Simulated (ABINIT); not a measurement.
A run of ABINIT 10.8.3 (patched build):

The input run.py:

```python
import json, os
import numpy as np
from ase.units import GPa
from ase.calculators.abinit import Abinit, AbinitProfile
from ase.io import read

atoms = read('TaSeS.xyz')

profile = AbinitProfile(command='abinit', pp_paths=[os.path.abspath('pseudos')])
params = dict(
    pps='pawxml', xc='PBE',
    ecut=544.2277,
    pawecutdg=1088.4554,
    kptopt=1,
    ngkpt=[9, 9, 4],
    nshiftk=1,
    shiftk=[0.0, 0.0, 0.0],
    ixc=11,
    nband=17,
    occopt=3,
    tsmear=0.05,
    nstep=100,
    tolvrs=1e-09,
    prtwf=0,
    prtden=0,
)

atoms.calc = Abinit(profile=profile, directory='run', **params)
energy = atoms.get_potential_energy()
forces = atoms.get_forces()
stress = atoms.get_stress()
print(f'energy {energy:.6f} eV')
print('forces (eV/A)')
print(np.round(forces, 5))
print('stress (GPa, Voigt, tension positive)', np.round(stress / GPa, 4))
json.dump(dict(energy=energy, forces=forces.tolist(), stress=stress.tolist(), cell=atoms.cell.tolist(), frac=atoms.get_scaled_positions(wrap=False).tolist()), open('results.json', 'w'))
```

Contents of TaSeS.xyz:

```xyz
3
Lattice="3.4333277683 0.0000000000 0.0000000000 -1.7166638842 2.9733490669 0.0000000000 0.0000000000 0.0000000000 6.3999500000" Properties=species:S:1:pos:R:3 pbc="T T T"
Ta     0.0000000000      0.0000000000      0.0678202702
Se     1.7166638843      0.9911163555      4.7609740046
S     -0.0000000002      1.9822327114      1.5711557252
```

Potentials or basis: JTH PAW PBE v2.0.

Command:

```sh
$ python run.py
```

Hardware: 1 thread of Arm Neoverse V1, with other jobs on the host.

Q: Estimate the wall time of this run.

A: It took 64 s on 1 thread of Arm Neoverse V1, with other jobs on the host, peak memory 0.15 GiB. Counts: scf iterations 15, mpi ranks 1, k points 43, bands 17, plane waves 1920.
